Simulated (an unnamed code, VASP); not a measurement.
## Two plane-wave programs on Li2O

```
Li O
1.0
     0.00000    2.26232    2.26232
     2.26232    0.00000    2.26232
     2.26232    2.26232    0.00000
Li O
2 1
Cartesian
  3.3935 3.3935 3.3935
  1.1312 1.1312 1.1312
  0.0000 0.0000 0.0000
```

The cell comes from a database or a generator and needn't be the stable form of this composition.

Alike in both runs: functional PBE; dispersion D3(BJ); k mesh 8 × 8 × 8; occupations gaussian, width 0.02 eV; no spin polarisation.

The unnamed code relaxed the structure, and its values are those at the end. VASP's run is a single point on that final structure, the one shown.

|  | VASP | unnamed code |
| --- | --- | --- |
| version | VASP 6.6.1 | unnamed code |
| potentials or method | VASP PAW PBE potentials, release 64 (Li_sv, O) | scalar-relativistic, plane waves, PAW |
| plane-wave cutoff (eV) | 520 | 420 |
| valence electrons in the cell | 12 | 12 |

```csv
,VASP,unnamed code,unnamed code less VASP
gap on the k mesh at the Fermi level (eV),5.09,5.11,+0.021
least direct gap on the mesh (eV),5.75,5.74,-0.012
```

With one functional, cell and mesh, what is left measures potentials, basis and numerics.

 A k mesh can miss the band edges. As with any semilocal functional, this PBE gap is likely too small.
